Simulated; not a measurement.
# AgI: stress in a strained cell

AgI is deformed so: zz strain of +3 %. What stress and forces result, by LAPW, PAW and all-electron datasets made for the crystal?

Computed with an electronic-structure code (DFT PBEsol, scalar-relativistic, unless a step's input says otherwise).

## (1) Starting point

It takes space group P4/nmm (No. 129, tetragonal). The conventional cell has a = 4.580 Å, b = 4.580 Å, c = 6.000 Å, α = 90.00°, β = 90.00°, γ = 90.00°. Ag (site symmetry -4m2) is surrounded by 4 I at 2.91 Å and 4 Ag at 3.24 Å. I (site symmetry 4mm) has 4 Ag at 2.91 Å as nearest neighbours.

Structure file:

```cif
data_structure
_symmetry_space_group_name_H-M 'P 1'
_symmetry_Int_Tables_number 1
_cell_length_a 4.5800
_cell_length_b 4.5800
_cell_length_c 6.0000
_cell_angle_alpha 90.000
_cell_angle_beta 90.000
_cell_angle_gamma 90.000
_cell_volume 125.86
loop_
_atom_site_label
_atom_site_type_symbol
_atom_site_fract_x
_atom_site_fract_y
_atom_site_fract_z
_atom_site_occupancy
Ag1 Ag 0.00000 0.00000 0.00000 1
Ag2 Ag 0.50000 0.50000 0.00000 1
I1 I 0.50000 0.00000 0.30000 1
I2 I 0.00000 0.50000 0.70000 1
```

Atoms are numbered in the order of the input: Ag1, Ag2, I3, I4.

## (2) After the deformation

Space group P4/nmm before, P4/nmm after.

## (3) All-electron LAPW

The input, input.yaml:

```yaml
crystal:
  lattice:
    - [4.58, 0.0, 0.0]
    - [0.0, 4.58, 0.0]
    - [0.0, 0.0, 6.18]
  atoms:
    - { symbol: Ag, position: [0.0, 0.0, 0.0] }
    - { symbol: Ag, position: [0.5, 0.5, 0.0] }
    - { symbol: I, position: [0.5, 0.0, 0.3] }
    - { symbol: I, position: [0.0, 0.5, 0.7] }
kpoints:
  mp_grid: { grid: [5, 5, 4] }
  band_path:
    path:
      - [0.0, 0.0, 0.0]
      - [0.0, 0.5, 0.0]
      - [0.5, 0.5, 0.0]
      - [0.0, 0.0, 0.0]
      - [0.0, 0.0, 0.5]
      - [0.0, 0.5, 0.5]
      - [0.5, 0.5, 0.5]
      - [0.0, 0.0, 0.5]
      - [0.0, 0.5, 0.0]
    npoints: 5
scf:
  occupations: { method: fermi_dirac, width: 0.01 }
hamiltonian:
  xc: pbesol
  pseudopotentials: { kind: all_electron, lapw: { basis_error: 0.001 } }
output:
  forces: true
  stress: true
  eigenvalues: true
```

Started as:

```bash
$ dft run input.yaml --threads 1 --pin off --max-ram 6144MiB --backend cpu --events-out ev --progress --plain --runs-dir out
```

Output:

```text
LAPW: plane waves up to 7.616 Å⁻¹, error target 1.0e-3 eV per atom; small_component_spin mean_spin; Ag in spheres of 1.498 Å, 19 of its electrons in bands, Dirac shells []; I in spheres of 1.448 Å, 25 of its electrons in bands, Dirac shells []
Engine: dft
Pseudopotentials: kind: all_electron
Pseudopotential: Ag, LAPW, valence charge 19, Koelling and Harmon's equation, gaussian nucleus
Pseudopotential: I, LAPW, valence charge 25, Koelling and Harmon's equation, gaussian nucleus
Functional definition: PBEsol
  exchange = pbesol_x
  correlation = pbesol_c
Crystal: 4 atoms, lattice volume = 129.634 Å³
Basis set: ecut = 220.965218841476 eV, 975 PW (Γ), exchange–correlation at level 2
Bands: 53, of which v1, the nominal top of the filled ones, is band 44 counted from 1 (43 counted from 0)
Symmetry: 16 space group operations
Space group: P4/nmm (ITA 129), of the structure as read, at distance tolerance 5.1e-5 Å
k-points: 18 of 100
Non-local potential: Ag, projectors of the file, none
Non-local potential: I, projectors of the file, none
Initial density: superposition of atomic densities (chi_scale 0.1, normalization cell, long waves kept (reshape's long-wave potential 0.13 eV rms))
Initial wavefunctions: plane waves of lowest kinetic energy (no species holds an atomic orbital)
Functional: x = pbesol(κ = 0.804, μ = 0.12345679012345678), c = pbesol(β = 0.046)
iter 1 solved again at ethr=3.19e-4 eV; its pass at ethr=1.00e-1 eV (dr2=2.81e-1 eV) is discarded
SCF iter   1: F=—  HF=-676299.465743 eV  |F-HF|=—  |Δ(HF+E_count)|=         —  Δρ=1.05e-2  dr2=2.82e-1  ethr=3.19e-4  ⟨swp⟩=2.9  Hψ=6208  notcnv=0
preconditioner: auto → Resta (q_TF=auto, 2.558 Å⁻¹)  ε∞=5.2  [insulator: Δε(μ)=1.061 eV  Ē_g=9.542 eV  σ=0.010 eV  W_gap=1.00  n_scr=36 (ndim 8)  ℏωp=19.6 eV  f_vac=0.196  D(μ)=0.00/eV (n_scr^D=0)  ε∞_Penn≈5.2]
SCF iter   2: F=—  HF=-676299.278813 eV  |F-HF|=—  |Δ(HF+E_count)|=   1.87e-1  Δρ=4.32e-3  dr2=4.61e-2  ethr=3.19e-4  ⟨swp⟩=3.0  Hψ=3147  notcnv=0
SCF iter   3: F=—  HF=-676299.230625 eV  |F-HF|=—  |Δ(HF+E_count)|=   4.82e-2  Δρ=3.92e-3  dr2=3.26e-2  ethr=5.24e-5  ⟨swp⟩=2.8  Hψ=2958  notcnv=0
SCF iter   4: F=—  HF=-676299.224380 eV  |F-HF|=—  |Δ(HF+E_count)|=         —  Δρ=1.20e-3  dr2=3.48e-3  ethr=3.71e-5  ⟨swp⟩=2.0  Hψ=2934  notcnv=0
the basis was enlarged: its passes take 65.5 KiB over the memory plan, 1 of 1 planned eigensolver slots
iter 5 solved again at ethr=1.89e-7 eV; its pass at ethr=3.96e-6 eV (dr2=1.67e-4 eV) is discarded
SCF iter   5: F=—  HF=-676299.224463 eV  |F-HF|=—  |Δ(HF+E_count)|=   8.35e-5  Δρ=2.44e-4  dr2=1.67e-4  ethr=1.89e-7  ⟨swp⟩=2.0  Hψ=4847  notcnv=0
SCF iter   6: F=—  HF=-676299.224520 eV  |F-HF|=—  |Δ(HF+E_count)|=   5.64e-5  Δρ=1.03e-4  dr2=2.67e-5  ethr=1.89e-7  ⟨swp⟩=2.3  Hψ=2779  notcnv=0
SCF iter   7: F=—  HF=-676299.224534 eV  |F-HF|=—  |Δ(HF+E_count)|=   1.39e-5  Δρ=3.69e-5  dr2=3.95e-6  ethr=3.03e-8  ⟨swp⟩=3.0  Hψ=2819  notcnv=0
SCF iter   8: F=—  HF=-676299.224540 eV  |F-HF|=—  |Δ(HF+E_count)|=   6.38e-6  Δρ=1.32e-5  dr2=6.41e-7  ethr=4.49e-9  ⟨swp⟩=3.0  Hψ=2929  notcnv=0
SCF iter   9: F=-676299.224541 eV  HF=-676299.224541 eV  |F-HF|=2.91e-8  |Δ(HF+E_count)|=   8.05e-7  Δρ=5.31e-6  dr2=8.22e-8  ethr=7.29e-10  ⟨swp⟩=3.0  Hψ=2921  notcnv=0
SCF 1 converged in 9 iterations: F = -676299.224541 eV  dr2 = 8.22e-8
NSCF: frozen V_eff on 41 k-points
SCF converged after 9 iterations
Free energy (F): -676299.224541 eV
Harris-Foulkes:  -676299.224541 eV  (|F-HF|=2.91e-8)
Internal energy: -676299.224541 eV  (E = F + TS)
E sigma→0 (E₀):  -676299.224541 eV
Fermi energy:    9.185473 eV
--- Per-component energies (eV) ---
  E_band       = -3439.785500
  E_kinetic    = 712005.867690
  E_xc         = -17710.963676
  E_electrostatic = -1370594.128554  (all electrons and nuclei)
  E_smearing   = -0.000000  (= −TS)
  E_closure    = 0.000000  (closes the sum)
  E_atoms      = -676288.522541  (free atoms, spherical and without spin; not in F)
  Σ components = -676299.224541   (vs F -676299.224541, Δ=0.00e0)
  Basis errors (estimates in eV, not in F): energy 4.3e-4 per atom: plane waves 4.0e-4 (2.2e-4 summed), levels above the bands 0.0e0, relativity 1.5e-8, radial functions 3.5e-5, core shells 1.7e-7; eigenvalues (radial functions only) 1.4e-6; not estimated: angular momenta, meshes, grids; target (lapw.basis_error) 1.0e-3; muffin-tin radii Ag 1.498 Å, I 1.448 Å
--- Forces (eV/Å), atoms counted from 1 ---
  atom   1  Ag    -0.00000000     0.00000000     0.00000000
  atom   2  Ag     0.00000000     0.00000000    -0.00000000
  atom   3  I      0.00000000     0.00000000    -0.68449299
  atom   4  I     -0.00000000     0.00000000     0.68449299
  max |Σ_I F_I| component: 1.11e-16 eV/Å
--- Stress (GPa, compression-positive) ---
       -3.156730       0.000000      -0.000000
        0.000000      -3.156730       0.000000
       -0.000000       0.000000      -2.918464
  P = ⅓ Tr σ = -3.0773 GPa (-30.773 kbar)
--- Band table (eV; the first three rows and the last of 18) ---
  k-point 0: bands = ["-165.9949", "-165.9949", "-113.0830", "-113.0830", "-113.0449", "-113.0449", "-113.0449", "-113.0449", "-81.8579", "-81.8560", "-45.4089", "-45.4089", "-45.3892", "-45.3892", "-45.3820", "-45.3786", "-35.9852", "-35.9849", "-35.9761", "-35.9761", "-35.9756", "-35.9756", "-35.9445", "-35.9441", "-35.9432", "-35.9427", "-4.0188", "-3.4454", "3.9927", "4.5534", "4.6472", "4.6472", "4.7959", "5.3247", "5.3247", "5.8082", "5.9595", "6.0438", "6.4513", "6.8370", "6.8370", "7.8402", "8.5938", "8.5938", "9.7702", "12.0870", "12.6964", "13.8048", "13.8048", "14.7959", "17.3559", "17.5228", "18.5281"]
  k-point 1: bands = ["-165.9949", "-165.9949", "-113.0830", "-113.0830", "-113.0449", "-113.0449", "-113.0449", "-113.0449", "-81.8579", "-81.8560", "-45.4089", "-45.4089", "-45.3892", "-45.3892", "-45.3820", "-45.3786", "-35.9852", "-35.9849", "-35.9762", "-35.9762", "-35.9755", "-35.9755", "-35.9444", "-35.9442", "-35.9432", "-35.9427", "-3.9516", "-3.5216", "4.0475", "4.4652", "4.5760", "4.5760", "4.7961", "5.3865", "5.3865", "5.8177", "5.9753", "6.0437", "6.4513", "7.0323", "7.0323", "7.5751", "8.3203", "8.3203", "10.5533", "12.2428", "12.7697", "14.0184", "14.0668", "14.0668", "16.1511", "17.9608", "17.9608"]
  k-point 2: bands = ["-165.9949", "-165.9949", "-113.0830", "-113.0830", "-113.0449", "-113.0449", "-113.0449", "-113.0449", "-81.8579", "-81.8560", "-45.4089", "-45.4089", "-45.3892", "-45.3892", "-45.3820", "-45.3786", "-35.9852", "-35.9849", "-35.9762", "-35.9762", "-35.9755", "-35.9755", "-35.9444", "-35.9442", "-35.9432", "-35.9427", "-3.8428", "-3.6393", "4.1620", "4.3181", "4.5169", "4.5169", "4.7964", "5.4335", "5.4335", "5.8272", "5.9767", "6.0437", "6.4513", "7.3758", "7.3758", "7.4172", "7.9063", "7.9063", "11.6413", "12.5038", "12.5267", "13.3344", "14.3844", "14.3844", "15.1615", "17.1996", "17.1996"]
  k-point 17: bands = ["-165.9949", "-165.9949", "-113.0830", "-113.0830", "-113.0449", "-113.0449", "-113.0449", "-113.0449", "-81.8571", "-81.8569", "-45.4105", "-45.4087", "-45.3896", "-45.3878", "-45.3804", "-45.3801", "-35.9850", "-35.9849", "-35.9762", "-35.9761", "-35.9757", "-35.9756", "-35.9441", "-35.9441", "-35.9430", "-35.9430", "-3.5684", "-3.5459", "4.4080", "4.5901", "4.9187", "4.9899", "5.0091", "5.1152", "5.3713", "5.3856", "5.7586", "5.8494", "5.9196", "6.0111", "6.4006", "6.9448", "7.0908", "7.5676", "12.3877", "12.8949", "13.1128", "13.8225", "15.7110", "16.0245", "16.0641", "16.6339", "17.4590"]
```

Wall time 30 s (1 thread of Intel Xeon Platinum 8488C (Sapphire Rapids), shared host); peak memory 0.44 GiB.

Result: pressure -3.08 GPa; gap 1.18 eV, direct at Γ; largest force 0.684 eV/Å.

## (4) PAW on the default files

The input, input.yaml:

```yaml
crystal:
  lattice:
    - [4.58, 0.0, 0.0]
    - [0.0, 4.58, 0.0]
    - [0.0, 0.0, 6.18]
  atoms:
    - { symbol: Ag, position: [0.0, 0.0, 0.0] }
    - { symbol: Ag, position: [0.5, 0.5, 0.0] }
    - { symbol: I, position: [0.5, 0.0, 0.3] }
    - { symbol: I, position: [0.0, 0.5, 0.7] }
kpoints:
  mp_grid: { grid: [5, 5, 4] }
scf:
  occupations: { method: fermi_dirac, width: 0.01 }
hamiltonian:
  xc: pbesol
  pseudopotentials: { kind: paw }
output:
  forces: true
  stress: true
  eigenvalues: true
  efg: { contact_densities: true }
  write_density: true
  write_potential: true
  elf: true
  volumetric_format: npy
```

Started as:

```bash
$ dft run input.yaml --threads 1 --pin off --max-ram 6144MiB --backend cpu --events-out ev --progress --plain --runs-dir out
```

Output:

```text
Ag, I: output.efg is read without spin–orbit coupling, which moves field gradients at and beside such atoms by some per cent and up to a factor of two; PAW files take it under magnetization.noncollinear and magnetization.spin_orbit
[... 1 set-up line as earlier in the session ...]
Pseudopotentials: kind: paw
Pseudopotential: Ag, paw, valence charge 19, recommended cutoff 420 eV (normal)
Pseudopotential: I, paw, valence charge 17, recommended cutoff 420 eV (normal)
[... 3 set-up lines as earlier in the session ...]
Crystal: 4 atoms, lattice volume = 129.634 Å³
Basis set: ecut = 420 eV, 2517 PW (Γ), exchange–correlation on 64×64×90 points (8 copies of the dense FFT grid, shifted against one another)
Bands: 44, of which v1, the nominal top of the filled ones, is band 36 counted from 1 (35 counted from 0)
[... 2 set-up lines as earlier in the session ...]
k-points: 18 of 100
Non-local potential: Ag, projectors of the file, l = 0: 3, l = 1: 2, l = 2: 2, l = 3: 1
Non-local potential: I, projectors of the file, l = 0: 2, l = 1: 2, l = 2: 2, l = 3: 2
PAW form: soft (Blöchl's): semilocal exchange-correlation on the pseudo side does not see the compensation charge
PAW frozen core: Ag, regenerated for the run's functional, and the local potential with it (the file was generated under x = pbe(κ = 0.804, μ = 0.2195149727645171), c = pbe(β = 0.06672455060314922))
PAW frozen core: I, regenerated for the run's functional, and the local potential with it (the file was generated under x = pbe(κ = 0.804, μ = 0.2195149727645171), c = pbe(β = 0.06672455060314922))
PAW one-centre angular grid: Ag, 590 points (default); XC on 64 Gauss nodes
PAW one-centre angular grid: I, 590 points (default); XC on 64 Gauss nodes
Initial density: superposition of atomic densities (neutral atoms: chi_scale 0, normalization atom), corrected by the library's trained network
Initial wavefunctions: pseudopotential atomic-orbital guess
[... 1 set-up line as earlier in the session ...]
SCF iter   1: F=—  HF=-29909.703135 eV  |F-HF|=—  |Δ(HF+E_count)|=         —  Δρ=4.44e-3  dr2=2.63e-2  ethr=1.77e-3  ⟨swp⟩=8.3  Hψ=3456  notcnv=0
preconditioner: auto → Resta (q_TF=auto, 2.474 Å⁻¹)  ε∞=5.3  [insulator: Δε(μ)=1.134 eV  Ē_g=9.466 eV  σ=0.010 eV  W_gap=1.00  n_scr=36 (ndim 8)  ℏωp=19.6 eV  f_vac=0.154  D(μ)=0.00/eV (n_scr^D=0)  ε∞_Penn≈5.3]
SCF iter   2: F=—  HF=-29909.696341 eV  |F-HF|=—  |Δ(HF+E_count)|=   6.79e-3  Δρ=1.46e-3  dr2=4.29e-3  ethr=3.65e-5  ⟨swp⟩=2.4  Hψ=1341  notcnv=0  defer=43
SCF iter   3: F=—  HF=-29909.695665 eV  |F-HF|=—  |Δ(HF+E_count)|=   6.76e-4  Δρ=5.99e-4  dr2=6.36e-4  ethr=5.95e-6  ⟨swp⟩=2.8  Hψ=1131  notcnv=0  defer=43
SCF iter   4: F=—  HF=-29909.695685 eV  |F-HF|=—  |Δ(HF+E_count)|=   2.06e-5  Δρ=1.63e-4  dr2=5.49e-5  ethr=8.83e-7  ⟨swp⟩=2.1  Hψ=1127  notcnv=0  defer=43
SCF iter   5: F=—  HF=-29909.695769 eV  |F-HF|=—  |Δ(HF+E_count)|=   8.40e-5  Δρ=5.50e-5  dr2=7.39e-6  ethr=7.62e-8  ⟨swp⟩=2.0  Hψ=1055  notcnv=0  defer=43
SCF iter   6: F=—  HF=-29909.695780 eV  |F-HF|=—  |Δ(HF+E_count)|=   1.02e-5  Δρ=1.45e-5  dr2=4.29e-7  ethr=1.03e-8  ⟨swp⟩=2.0  Hψ=1065  notcnv=0  defer=43
SCF iter   7: F=-29909.695781 eV  HF=-29909.695781 eV  |F-HF|=4.72e-8  |Δ(HF+E_count)|=   1.10e-6  Δρ=4.16e-6  dr2=2.45e-8  ethr=1.39e-10  ⟨swp⟩=15.6  Hψ=5714  notcnv=0
SCF 1 converged in 7 iterations: F = -29909.695781 eV  dr2 = 2.45e-8
SCF converged after 7 iterations
Free energy (F): -29909.695781 eV
Harris-Foulkes:  -29909.695781 eV  (|F-HF|=4.72e-8)
Internal energy: -29909.695781 eV  (E = F + TS)
E sigma→0 (E₀):  -29909.695781 eV
Fermi energy:    7.807273 eV
--- Per-component energies (eV) ---
  E_band       = -1518.393213
  E_kinetic    = 1431.262843
  E_local      = -11071.126935  (includes V_loc(G=0)·N_el)
  E_nonlocal   = -7.686660
  E_hartree    = 5255.632893
  E_xc         = -617.024752
  E_vxc        = -719.311190  (∫ρ·V_xc dr)
  E_paw        = -17146.524829  (= ΣΔE_a)
  E_vpaw       = -1662.802482  (= ΣTr[D̂ρ^β])
  E_aug_tail   = 0.000655  (compensation charges beyond the density's cutoff)
  E_ewald      = -7755.698759
  E_core_change = 1.469762  (= ΣΔE_core)
  E_smearing   = -0.000000  (= −TS)
  E_closure    = 0.000000  (closes the sum)
  Σ components = -29909.695781   (vs F -29909.695781, Δ=0.00e0)
--- Forces (eV/Å), atoms counted from 1 ---
  atom   1  Ag    -0.00000000     0.00000000    -0.00000000
  atom   2  Ag     0.00000000     0.00000000     0.00000000
  atom   3  I      0.00000000     0.00000000    -0.68586375
  atom   4  I      0.00000000     0.00000000     0.68586375
  max |Σ_I F_I| component: 2.17e-19 eV/Å
--- Stress (GPa, compression-positive) ---
       -3.164530       0.000000      -0.000000
        0.000000      -3.164530       0.000000
       -0.000000       0.000000      -2.928772
  P = ⅓ Tr σ = -3.0859 GPa (-30.859 kbar)
--- PAW observables at the nuclei: V_zz in 10²¹ V/m², potentials from the cell's mean, atoms counted from 1 ---
  atom   1  Ag V_zz =    -0.845701   η = 0.0000   by run symmetry: allowed
            electrostatic potential = -7474.242410 V   contact ρ = 946953.840802 e/Å³
  atom   2  Ag V_zz =    -0.845701   η = 0.0000   by run symmetry: allowed
            electrostatic potential = -7474.242410 V   contact ρ = 946953.840802 e/Å³
  atom   3  I  V_zz =   +13.907157   η = 0.0000   by run symmetry: allowed
            electrostatic potential = -8888.071293 V   contact ρ = 1601691.523925 e/Å³
  atom   4  I  V_zz =   +13.907157   η = 0.0000   by run symmetry: allowed
            electrostatic potential = -8888.071293 V   contact ρ = 1601691.523925 e/Å³
--- Band table (eV; the first three rows and the last of 18) ---
  k-point 0: bands = ["-83.2367", "-83.2348", "-46.7889", "-46.7889", "-46.7692", "-46.7692", "-46.7606", "-46.7572", "-37.3692", "-37.3690", "-37.3588", "-37.3588", "-37.3582", "-37.3582", "-37.3233", "-37.3229", "-37.3221", "-37.3215", "-5.3961", "-4.8227", "2.6146", "3.1760", "3.2704", "3.2704", "3.4190", "3.9478", "3.9478", "4.4322", "4.5826", "4.6670", "5.0745", "5.4595", "5.4595", "6.4613", "7.2162", "7.2162", "8.3914", "10.7086", "11.3178", "12.4270", "12.4270", "13.4184", "15.9774", "16.1443"]
  k-point 1: bands = ["-83.2367", "-83.2348", "-46.7889", "-46.7889", "-46.7692", "-46.7692", "-46.7606", "-46.7572", "-37.3692", "-37.3690", "-37.3588", "-37.3588", "-37.3582", "-37.3582", "-37.3232", "-37.3230", "-37.3221", "-37.3216", "-5.3289", "-4.8989", "2.6695", "3.0878", "3.1991", "3.1991", "3.4192", "4.0097", "4.0097", "4.4417", "4.5984", "4.6669", "5.0745", "5.6546", "5.6546", "6.1962", "6.9426", "6.9426", "9.1744", "10.8644", "11.3911", "12.6405", "12.6890", "12.6890", "14.7731", "16.5835"]
  k-point 2: bands = ["-83.2367", "-83.2348", "-46.7889", "-46.7889", "-46.7692", "-46.7692", "-46.7606", "-46.7572", "-37.3692", "-37.3690", "-37.3588", "-37.3588", "-37.3581", "-37.3581", "-37.3231", "-37.3230", "-37.3221", "-37.3216", "-5.2201", "-5.0167", "2.7842", "2.9404", "3.1401", "3.1401", "3.4195", "4.0568", "4.0568", "4.4513", "4.5997", "4.6669", "5.0745", "5.9979", "5.9979", "6.0384", "6.5287", "6.5287", "10.2618", "11.1258", "11.1483", "11.9565", "13.0067", "13.0067", "13.7837", "15.8222"]
  k-point 17: bands = ["-83.2359", "-83.2357", "-46.7905", "-46.7886", "-46.7696", "-46.7677", "-46.7591", "-46.7587", "-37.3690", "-37.3690", "-37.3588", "-37.3588", "-37.3583", "-37.3582", "-37.3229", "-37.3229", "-37.3219", "-37.3218", "-4.9457", "-4.9232", "3.0302", "3.2123", "3.5412", "3.6123", "3.6322", "3.7378", "3.9951", "4.0091", "4.3822", "4.4732", "4.5421", "4.6333", "5.0233", "5.5664", "5.7135", "6.1896", "11.0092", "11.5166", "11.7343", "12.4440", "14.3339", "14.6474", "14.6864", "15.2562"]
```

Run time: 11 s. Hardware: 1 thread of Intel Xeon Platinum 8488C (Sapphire Rapids), shared host; peak memory 0.53 GiB.

This run gives: pressure -3.09 GPa; gap on the k mesh 1.18 eV; largest force 0.686 eV/Å; Vzz Ag1 -0.85 (η = 0.00), I3 13.91 (η = 0.00) (10²¹ V/m²).

Density in a lattice plane of the grid's cell (edges 4.58 and 6.18 Å, at 0.000 of the third edge), which holds Ag and I.

Ten even steps from ' ' (0.01 e/Å³) to '@' (21.11 e/Å³):
```
##++::                          ::++
::....                          ....
                                    
                                    
                                    
                                    
                                    
                                    
                                    
                                    
                                    
                ......              
              ..==**==..            
              --**%%**--            
              ..==**==..            
                ......              
                                    
::::..                          ..::
##++::                          ::++
@@##==..                      ..==##
```
Columns run along the first of these edges and rows up along the second, over one cell in 18 and 20 even steps from the bottom left corner. Atoms in the plane (fractional): Ag at (0.00, 0.00), I at (0.50, 0.30).

ELF in the same plane.

Ten even steps from ' ' (0.00) to '@' (0.87):
```
%%##**==::....          ....::==**##
**++==--::....          ....::--==++
----::::....              ....::::--
..........                  ........
......                          ....
                                    
                                    
            ..::------::..          
          ::==**######**==::        
      ..--**%%%%%%%%%%%%%%**--..    
    ..--**%%%%%%######%%%%%%**--..  
    ::++%%%%####**++**####%%%%++::  
    --**%%####++::::::++####%%**--  
  ..::**%%##**==::++::==**##%%**::..
....::==####**==::::::==**####==::..
......::++####**++==++**####++::....
----::..::++**************++::..::--
**++==::..::==**********==::..::==++
%%##**==::..::--==++==--::..::==**##
@@%%##++::......::::::......::++##%%
```
Columns run along the first of these edges and rows up along the second, over one cell in 18 and 20 even steps from the bottom left corner. Atoms in the plane (fractional): Ag at (0.00, 0.00), I at (0.50, 0.30).

Both are smooth fields of the valence electrons: close to the nuclei they are not physical.

The highest ELF values outside the cores: 0.79 beside I, off the lines to its neighbours, 1.3 Å from I.

(Continued in part 2 of 2.)
